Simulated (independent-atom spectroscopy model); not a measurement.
## NaTiS₂: ion backscattering

Material: NaTiS₂, density 3.137 g/cm³ (from a cell in the Crystallography Open Database). Simulated ion backscattering from a thin film (Rutherford cross sections with L'Ecuyer screening, mean atomic weights, no energy loss or resonances); ideal resolution, and atoms about as light as the ion give no peak.

Conditions: 2 MeV ⁴He ions, scattering angle 170°.

```tsv
energy (keV)	assignment	relative intensity	kinematic factor	cross section (b/sr)
995	Na	23.0	0.4974	0.150
1215	S	100.0	0.6076	0.326
1434	Ti	96.1	0.7170	0.626
```
